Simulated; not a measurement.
# How fast does Ag move in Si?

The calculation used DFT PBE, scalar-relativistic, plane waves, PAW. Settings: 420 eV cutoff, 2×2×2 k-mesh, shifted by half a step, Gaussian smearing of 0.02 eV, no spin polarisation.

Host crystal, relaxed:

```
Si
1.0
     3.85128    0.00000    0.00000
    -1.92564    3.33531    0.00000
     0.00000    0.00000    6.36502
Si
4
Direct
  0.33333 0.66667 0.06293
  0.66667 0.33333 0.56293
  0.33333 0.66667 0.43707
  0.66667 0.33333 0.93707
```

In a supercell of 32 host sites with charge +1, interstitial Ag hops to an equivalent place, moving 3.18 Å. Climbing-image nudged elastic band at fixed cell; the order of the saddle wasn't checked, and the small cell leaves errors of about a tenth of an eV.

```
image path (Å) E − E(0) (eV)
    0      0.00          0.000
    1      0.56          0.175
    2      1.12          0.439
    3      1.67          0.551
    4      2.23          0.439
    5      2.79          0.175
    6      3.35          0.000
```

Problem. What are the barriers forward and back, and what attempt frequency does the shape suggest?

Solution. Forward 0.55 eV, back 0.55 eV, the ends being level. For a sinusoidal profile E_b sin²(πx/l), with the Ag atom alone moving, ν = (1/l)√(E_b/2m) = 1.6×10¹² s⁻¹, within an order of magnitude of the customary 10¹³ s⁻¹; a true prefactor needs the vibrations at the minimum and at the saddle.

Problem. With ν = 10¹³ s⁻¹, give the forward jump rate along this one path, the wait 1/k for that jump, the diffusivity D ≈ l²k and the distance √(Dt) covered in an hour at 300, 600 and 1000 K, taking the host as solid throughout.

Solution. k = ν exp(−E_b/k_BT):
| T (K) | k (1/s) | wait (s) | D (cm²/s) | √(Dt) in 1 h (nm) |
| --- | --- | --- | --- | --- |
| 300 | 5445 | 1.8×10⁻⁴ | 5.5×10⁻¹² | 1408 |
| 600 | 2.3×10⁸ | 4.3×10⁻⁹ | 2.4×10⁻⁷ | 2.9×10⁵ |
| 1000 | 1.7×10¹⁰ | 6.0×10⁻¹¹ | 1.7×10⁻⁵ | 2.5×10⁶ |

D = l²k holds for six equivalent jumps in three dimensions (z l²k/6) and is a scale otherwise. Long-range transport needs a connected net of such jumps, and traps slow it. D is that of an interstitial already there. An error of 0.1 eV in the barrier changes k by a factor of 48 at 300 K and 3.2 at 1000 K.

Cost: 1 run of about 6.7 core-minutes, on Intel Xeon Platinum 8581C (Emerald Rapids) (shared hosts).